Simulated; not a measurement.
## Stiffness of YN from strained cells

```yaml
crystal:
  lattice:
    - [0.00000, 2.43850, 2.43850]
    - [2.43850, 0.00000, 2.43850]
    - [2.43850, 2.43850, 0.00000]
  atoms:
    - { symbol: Y, position: [0.00000, 0.00000, 0.00000] }
    - { symbol: N, position: [0.50000, 0.50000, 0.50000] }
```

Atom numbers follow the list: Y1, N2.

Conventional cell: a = 4.877 Å, b = 4.877 Å, c = 4.877 Å, α = 90.00°, β = 90.00°, γ = 90.00°. Y (atom 1) is surrounded by 6 N at 2.44 Å. N (atom 2) is surrounded by 6 Y at 2.44 Å.

The geometry is COD entry 9008768, unchecked; take it as a test cell.

The calculation used an electronic-structure code, DFT, LDA, all-electron LAPW, scalar-relativistic.

Settings: a Γ-centred 9×9×9 k mesh, Fermi–Dirac smearing of 0.03 eV, basis error target 0.5 meV/atom, no spin polarisation.

The unstrained cell is at -5.91 GPa. Large strains and very small stresses are left out. Each strain is applied once, with fractional coordinates held (clamped ions), and σ below is the change of stress, positive in tension. One finite strain gives stress–strain coefficients at this pressure with an error of the order of the strain times third-order constants, a few per cent for each per cent of strain.

(1) With equal xy, yz and zx engineering shear strains of -1 %, the run gives σxy = -1.24 GPa and γxy = 2εxy = -0.0100. Which stiffness follows?

(2) Estimate the stiffness probed by this change, and the stress that it gives: equal xy, yz and zx engineering shear strains of +1 %.

(3) The two estimates of C44 (clamped ions) differ. Why, and which value is best?

## Answers

(1) C44 (clamped ions) = σxy/γxy = 124 GPa.

(2) σxy = 1.29 GPa and γxy = 2εxy = 0.0100, so C44 (clamped ions) = σxy/γxy = 129 GPa.

(3) Finite strains add third-order terms, which change sign with the strain; interpolating the two linearly to zero strain gives 127 GPa, the better value.

Run times: 3 timed runs behind this (inputs of 2 atoms) needed 6.3 to 33 s of wall time each, on one thread of Arm Neoverse N1 or Intel Xeon 6975P-C (Granite Rapids). Launch command: `dft run input.yaml --threads 1 --pin off --max-ram 3072MiB --backend cpu --events-out ev --progress --plain --runs-dir out`. The hosts were shared, and the program was a development build.
